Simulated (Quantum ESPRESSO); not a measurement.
# CSO (R3m) in Quantum ESPRESSO: further runs, part 2 of 2

Quantum ESPRESSO 7.5. The steps go on from the part before.

### 4 Single point, LDA, 24.34 Å³/atom

Input file pw.in:

```
&CONTROL
  calculation = 'scf'
  prefix = 'pwscf'
  outdir = './tmp'
  pseudo_dir = './pseudo'
  tstress = .true.
  disk_io = 'nowf'
/
&SYSTEM
  ibrav = 0
  nat = 3
  ntyp = 3
  ecutwfc = 45
  ecutrho = 360
  nbnd = 14
  occupations = 'smearing'
  smearing = 'fd'
  degauss = 0.00367493
/
&ELECTRONS
  conv_thr = 6d-10
  electron_maxstep = 120
  mixing_beta = 0.5
/
ATOMIC_SPECIES
S     32.0600 s_lda_v1.4.uspp.F.UPF
O     15.9990 o_lda_v1.2.uspp.F.UPF
C     12.0110 c_lda_v1.2.uspp.F.UPF
CELL_PARAMETERS angstrom
   3.2494702031    1.8760824964    1.9961713666
  -3.2494702031    1.8760824964    1.9961713666
   0.0000000000   -3.7521649929    1.9961713666
ATOMIC_POSITIONS crystal
S      0.5410040000    0.5410040000    0.5410040000
O      0.9914930000    0.9914930000    0.9914930000
C      0.7977030000    0.7977030000    0.7977030000
K_POINTS automatic
7 7 7 0 0 0
```

On the command line:

```
$ OMP_NUM_THREADS=1 mpirun -n 2 pw.x -nk 2 -in pw.in > pw.out
```

Hardware: 2 MPI ranks of Arm Neoverse V2, shared host.

It converged, with:

| Quantity | Value |
| --- | --- |
| Free energy | -922.8430 eV |
| Pressure | 0.5 GPa |
| Band gap on the k mesh | 4.88 eV, indirect (least direct gap 5.03 eV) |

Caveat: an odd mesh through Γ misses points on the zone boundary, where band edges often lie.

### 5 Single point, LDA, 24.85 Å³/atom

Edit pw.in of step 4 so:

```diff
@@ -29,5 +29,5 @@
 CELL_PARAMETERS angstrom
-   3.2494702031    1.8760824964    1.9961713666
-  -3.2494702031    1.8760824964    1.9961713666
-   0.0000000000   -3.7521649929    1.9961713666
+   3.2718810506    1.8890214053    2.0099385007
+  -3.2718810506    1.8890214053    2.0099385007
+   0.0000000000   -3.7780428106    2.0099385007
 ATOMIC_POSITIONS crystal
```

On the command line:

```
$ OMP_NUM_THREADS=1 mpirun -n 2 pw.x -nk 2 -in pw.in > pw.out
```

Hardware: 2 MPI ranks of Arm Neoverse V2, shared host.

Results (log left out):

* Free energy: -922.8415 eV
* Pressure: -0.9 GPa
* Band gap on the k mesh: 4.83 eV, indirect (least direct gap 4.98 eV)

Caveat: an odd mesh through Γ misses points on the zone boundary, where band edges often lie.

### 6 Single point, LDA, 25.35 Å³/atom

Edit pw.in of step 5 so:

```diff
@@ -29,5 +29,5 @@
 CELL_PARAMETERS angstrom
-   3.2718810506    1.8890214053    2.0099385007
-  -3.2718810506    1.8890214053    2.0099385007
-   0.0000000000   -3.7780428106    2.0099385007
+   3.2939890256    1.9017854506    2.0235195782
+  -3.2939890256    1.9017854506    2.0235195782
+   0.0000000000   -3.8035709013    2.0235195782
 ATOMIC_POSITIONS crystal
```

Potentials or basis: GBRV 1.5 LDA.

On the command line:

```
$ OMP_NUM_THREADS=1 mpirun -n 2 pw.x -nk 2 -in pw.in > pw.out
```

It converged, with:

```yaml
Free_energy: -922.8274 eV
Pressure: -2.2 GPa
Band_gap_on_the_k_mesh: 4.79 eV, indirect (least direct gap 4.93 eV)
```

Caveat: an odd mesh through Γ misses points on the zone boundary, where band edges often lie.

### 7 Single point, LDA, 25.86 Å³/atom

Edit pw.in of step 6 so:

```diff
@@ -29,5 +29,5 @@
 CELL_PARAMETERS angstrom
-   3.2939890256    1.9017854506    2.0235195782
-  -3.2939890256    1.9017854506    2.0235195782
-   0.0000000000   -3.8035709013    2.0235195782
+   3.3158041582    1.9143804233    2.0369207607
+  -3.3158041582    1.9143804233    2.0369207607
+   0.0000000000   -3.8287608467    2.0369207607
 ATOMIC_POSITIONS crystal
```

On the command line:

```
$ OMP_NUM_THREADS=1 mpirun -n 2 pw.x -nk 2 -in pw.in > pw.out
```

Hardware: 2 MPI ranks of Arm Neoverse V2, shared host.

The run converged. Its results:

```yaml
Free_energy: -922.8018 eV
Pressure: -3.3 GPa
Band_gap_on_the_k_mesh: 4.74 eV, indirect (least direct gap 4.88 eV)
```

Caveat: an odd mesh through Γ misses points on the zone boundary, where band edges often lie.

### 8 Single point, LDA, 26.37 Å³/atom

Edit pw.in of step 7 so:

```diff
@@ -29,5 +29,5 @@
 CELL_PARAMETERS angstrom
-   3.3158041582    1.9143804233    2.0369207607
-  -3.3158041582    1.9143804233    2.0369207607
-   0.0000000000   -3.8287608467    2.0369207607
+   3.3373359574    1.9268118133    2.0501478895
+  -3.3373359574    1.9268118133    2.0501478895
+   0.0000000000   -3.8536236267    2.0501478895
 ATOMIC_POSITIONS crystal
```

On the command line:

```
$ OMP_NUM_THREADS=1 mpirun -n 2 pw.x -nk 2 -in pw.in > pw.out
```

It converged, with:

```
Free energy            : -922.7659 eV
Pressure               : -4.4 GPa
Band gap on the k mesh : 4.70 eV, indirect (least direct gap 4.83 eV)
```

Caveat: an odd mesh through Γ misses points on the zone boundary, where band edges often lie.

### 9 Single point, LDA, 26.87 Å³/atom

Edit pw.in of step 8 so:

```diff
@@ -29,5 +29,5 @@
 CELL_PARAMETERS angstrom
-   3.3373359574    1.9268118133    2.0501478895
-  -3.3373359574    1.9268118133    2.0501478895
-   0.0000000000   -3.8536236267    2.0501478895
+   3.3585934474    1.9390848309    2.0632065084
+  -3.3585934474    1.9390848309    2.0632065084
+   0.0000000000   -3.8781696620    2.0632065084
 ATOMIC_POSITIONS crystal
```

Potentials or basis: GBRV 1.5 LDA.

On the command line:

```
$ OMP_NUM_THREADS=1 mpirun -n 2 pw.x -nk 2 -in pw.in > pw.out
```

Hardware: 2 MPI ranks of Arm Neoverse V2, shared host.

The run converged. Its results:

| Property | Result |
| --- | --- |
| Free energy | -922.7208 eV |
| Pressure | -5.3 GPa |
| Band gap on the k mesh | 4.66 eV, indirect (least direct gap 4.78 eV) |

Caveat: an odd mesh through Γ misses points on the zone boundary, where band edges often lie.

### 10 Equation of state, LDA

This step only gathers the single runs of the series.

What came out:

- Equilibrium volume: 24.53 Å³/atom
- Bulk modulus at fixed shape and positions: 69 GPa
- Pressure derivative of the bulk modulus: 3.9

Energy against volume, from the lowest point:
```
volume (Å³/atom)  energy (meV/atom)
          23.831               4.17
          24.338               0.00
          24.845               0.49
          25.353               5.19
          25.860              13.71
          26.367              25.67
          26.874              40.73
```

Caveat: the cell was scaled at fixed shape and fractional positions, which overstates the stiffness of a crystal with free parameters, most of all of layers and chains.

### 11 Band structure, LDA

Edit pw.in of step 9 so:

```diff
@@ -5,4 +5,5 @@
   pseudo_dir = './pseudo'
+  tprnfor = .true.
   tstress = .true.
-  disk_io = 'nowf'
+  disk_io = 'low'
 /
@@ -10,2 +11,3 @@
   ibrav = 0
+  celldm(1) = 8
   nat = 3
@@ -28,6 +30,6 @@
 C     12.0110 c_lda_v1.2.uspp.F.UPF
-CELL_PARAMETERS angstrom
-   3.3585934474    1.9390848309    2.0632065084
-  -3.3585934474    1.9390848309    2.0632065084
-   0.0000000000   -3.8781696620    2.0632065084
+CELL_PARAMETERS alat
+  0.7780921394884   0.4492317061790   0.4779872263270
+ -0.7780921394884   0.4492317061790   0.4779872263270
+  0.0000000000000  -0.8984634123816   0.4779872263270
 ATOMIC_POSITIONS crystal
```

Input file bands.in:

```
&CONTROL
  calculation = 'bands'
  prefix = 'pwscf'
  outdir = './tmp'
  pseudo_dir = './pseudo'
  disk_io = 'low'
  verbosity = 'high'
/
&SYSTEM
  ibrav = 0
  celldm(1) = 8
  nat = 3
  ntyp = 3
  ecutwfc = 45
  ecutrho = 360
  nbnd = 14
  occupations = 'smearing'
  smearing = 'fd'
  degauss = 0.00367493
/
&ELECTRONS
  conv_thr = 1d-08
  electron_maxstep = 120
  mixing_beta = 0.5
  diago_full_acc = .true.
  startingwfc = 'random'
/
ATOMIC_SPECIES
S     32.0600 s_lda_v1.4.uspp.F.UPF
O     15.9990 o_lda_v1.2.uspp.F.UPF
C     12.0110 c_lda_v1.2.uspp.F.UPF
CELL_PARAMETERS alat
  0.7780921394884   0.4492317061790   0.4779872263270
 -0.7780921394884   0.4492317061790   0.4779872263270
  0.0000000000000  -0.8984634123816   0.4779872263270
ATOMIC_POSITIONS crystal
S      0.5410040000    0.5410040000    0.5410040000
O      0.9914930000    0.9914930000    0.9914930000
C      0.7977030000    0.7977030000    0.7977030000
K_POINTS crystal
60
 0.0000000000  0.0000000000  0.0000000000 1
 0.0534595648 -0.0715404352  0.0534595648 1
 0.1069191296 -0.1430808704  0.1069191296 1
 0.1603786944 -0.2146213056  0.1603786944 1
 0.2138382592 -0.2861617408  0.2138382592 1
 0.2672978240 -0.3577021760  0.2672978240 1
 0.3207573888 -0.4292426112  0.3207573888 1
 0.3742169536 -0.5007830464  0.3742169536 1
 0.4276765184 -0.5723234816  0.4276765184 1
 0.5000000000 -0.5000000000  0.5000000000 1
 0.4855353037 -0.4144646963  0.4855353037 1
 0.4710706074 -0.3289293926  0.4710706074 1
 0.4566059111 -0.2433940889  0.4566059111 1
 0.4421412147 -0.1578587853  0.4421412147 1
 0.4276765184 -0.0723234816  0.4276765184 1
 0.4132118221  0.0132118221  0.4132118221 1
 0.3987471258  0.0987471258  0.3987471258 1
 0.3842824295  0.1842824295  0.3842824295 1
 0.3698177332  0.2698177332  0.3698177332 1
 0.3553530368  0.3553530368  0.3553530368 1
 0.3158693661  0.3158693661  0.3158693661 1
 0.2763856953  0.2763856953  0.2763856953 1
 0.2369020246  0.2369020246  0.2369020246 1
 0.1974183538  0.1974183538  0.1974183538 1
 0.1579346830  0.1579346830  0.1579346830 1
 0.1184510123  0.1184510123  0.1184510123 1
 0.0789673415  0.0789673415  0.0789673415 1
 0.0394836708  0.0394836708  0.0394836708 1
 0.0000000000  0.0000000000  0.0000000000 1
 0.0625000000 -0.0625000000  0.0000000000 1
 0.1250000000 -0.1250000000  0.0000000000 1
 0.1875000000 -0.1875000000  0.0000000000 1
 0.2500000000 -0.2500000000  0.0000000000 1
 0.3125000000 -0.3125000000  0.0000000000 1
 0.3750000000 -0.3750000000  0.0000000000 1
 0.4375000000 -0.4375000000  0.0000000000 1
 0.5000000000 -0.5000000000  0.0000000000 1
 0.5144646963 -0.4855353037 -0.0855353037 1
 0.5289293926 -0.4710706074 -0.1710706074 1
 0.5433940889 -0.4566059111 -0.2566059111 1
 0.5578587853 -0.4421412147 -0.3421412147 1
 0.5723234816 -0.4276765184 -0.4276765184 1
 0.6446469632 -0.3553530368 -0.3553530368 1
 0.6239831113 -0.3045883173 -0.3045883173 1
 0.6033192594 -0.2538235977 -0.2538235977 1
 0.5826554075 -0.2030588782 -0.2030588782 1
 0.5619915556 -0.1522941586 -0.1522941586 1
 0.5413277038 -0.1015294391 -0.1015294391 1
 0.5206638519 -0.0507647195 -0.0507647195 1
 0.5000000000  0.0000000000  0.0000000000 1
 0.5000000000 -0.0500000000  0.0500000000 1
 0.5000000000 -0.1000000000  0.1000000000 1
 0.5000000000 -0.1500000000  0.1500000000 1
 0.5000000000 -0.2000000000  0.2000000000 1
 0.5000000000 -0.2500000000  0.2500000000 1
 0.5000000000 -0.3000000000  0.3000000000 1
 0.5000000000 -0.3500000000  0.3500000000 1
 0.5000000000 -0.4000000000  0.4000000000 1
 0.5000000000 -0.4500000000  0.4500000000 1
 0.5000000000 -0.5000000000  0.5000000000 1
```

On the command line:

```
$ OMP_NUM_THREADS=1 mpirun -n 2 pw.x -nk 2 -in pw.in > pw.out
$ OMP_NUM_THREADS=1 mpirun -n 2 pw.x -nk 2 -in bands.in > bands.out
```

Hardware: 2 MPI ranks of Arm Neoverse V2, shared host.

It converged, with:

```
Free energy             : -922.8274 eV
Pressure                : -2.2 GPa
Largest force           : 1.101 eV/Å
Band gap on the k mesh  : 4.79 eV, indirect (least direct gap 4.93 eV)
Band gap along the path : 4.77 eV, indirect (least direct gap 4.92 eV)
```

Forces in eV/Å, atoms in the order of the input:
```
S    0.000  0.000  0.199
O    0.000  0.000 -1.101
C    0.000  0.000  0.902
```

Stress tensor (GPa, compression positive):
```
-0.96  0.00  0.00
 0.00 -0.96  0.00
 0.00  0.00 -4.63
```

Levels at the corners of the path, in eV from the valence-band top:
```
point  band 4  band 5  band 6  band 7  band 8  band 9  band 10  band 11  band 12  band 13
    Γ   -4.16   -4.16   -4.03   -0.14   -0.14    4.87     4.87     5.30     8.51    11.45
    P   -4.50   -4.50   -4.33   -0.42   -0.42    5.45     5.45     7.23     9.34     9.34
    Z   -4.50   -4.50   -4.50   -0.51   -0.51    5.63     5.63     7.46     9.27     9.27
    Q   -4.49   -4.49   -4.13   -0.24   -0.24    5.14     5.14     6.96     9.45     9.45
    Γ   -4.16   -4.16   -4.03   -0.14   -0.14    4.87     4.87     5.30     8.51    11.45
    F   -4.65   -4.27   -4.10   -0.18   -0.15    4.88     5.21     6.92     8.60    10.30
   P1   -4.50   -4.50   -4.33   -0.42   -0.42    5.45     5.45     7.23     9.34     9.34
   Q1   -4.49   -4.49   -4.13   -0.24   -0.24    5.14     5.14     6.96     9.45     9.45
    L   -4.75   -4.26   -4.17   -0.45    0.00    5.00     5.42     7.72     8.34     9.13
    Z   -4.50   -4.50   -4.50   -0.51   -0.51    5.63     5.63     7.46     9.27     9.27
```

Caveat: forces of over 1 eV/Å show positions far from the minimum, so gaps and moduli don't describe the material at rest.

### 12 Summary

| task | level | potentials or basis | form of the LDA correlation | gap on the mesh (eV) | pressure (GPa) | largest force (eV/Å) |
| --- | --- | --- | --- | --- | --- | --- |
| band structure | PBEsol | GBRV 1.5 PBEsol | - | 4.91 | -0.5 | 0.64 |
| equation of state | LDA | GBRV 1.5 LDA | PZ81 | - | - | - |
| band structure | LDA | GBRV 1.5 LDA | PZ81 | 4.79 | -2.2 | 1.10 |

Alike in all rows: no spin polarisation; cell as given; k mesh 7 × 7 × 7; cutoff (eV) 612; smearing fermi-dirac 0.05 eV.

Caveats: the cell was scaled at fixed shape and fractional positions, which overstates the stiffness of a crystal with free parameters, most of all of layers and chains (some runs); forces of over 1 eV/Å show positions far from the minimum, so gaps and moduli don't describe the material at rest (some runs).

Absolute energies hang on the potentials; compare differences alone.
